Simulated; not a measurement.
Runs of the program on ZnCdSeS. Symmetry: P3m1, No. 156, trigonal system. The conventional cell has a = 4.108 Å, b = 4.108 Å, c = 6.828 Å, α = 90.00°, β = 90.00°, γ = 120.00°. Around Cd (site symmetry 3m) lie 1 S at 2.56 Å and 3 Se at 2.62 Å. Se (site symmetry 3m) is surrounded by 1 Zn at 2.49 Å and 3 Cd at 2.62 Å. Around Zn (site symmetry 3m) lie 3 S at 2.46 Å and 1 Se at 2.49 Å. S (site symmetry 3m) has 3 Zn at 2.46 Å and 1 Cd at 2.56 Å as nearest neighbours. The cell comes from a database or a generator and needn't be the stable form of this composition.

```csv
level,gap on the mesh (eV),pressure (GPa),largest force (eV/Å)
r2SCAN,1.07,-2.2,0.09
PBE,(c),(a),0.04
LDA,0.34,-5.4,0.09
PBEsol,0.48,-3.3,(b)
```

Alike in all rows: task band structure; potentials or basis all-electron LAPW, scalar-relativistic; no spin polarisation; cell as given; k mesh 8 × 8 × 4; cutoff (eV) 277; smearing fermi-dirac 0.05 eV; basis error allowed 0.002 eV/atom.

Fill in the values left out.

(a) -0.4; (b) 0.06; (c) 0.58.

A k mesh can miss the band edges, and the runs leave out spin-orbit coupling on Cd, Se.

Wall times with 4 atoms in the input: PBE band structure, 3.9 min; LDA band structure, 4.1 min; PBEsol band structure, 4.4 min; r2SCAN band structure, 5.2 min. They ran on 2 threads of Intel Xeon at 2.5 GHz (Skylake/Cascade Lake). Each time covers all that its run computed. The hosts were shared with other jobs. The program was a development build.
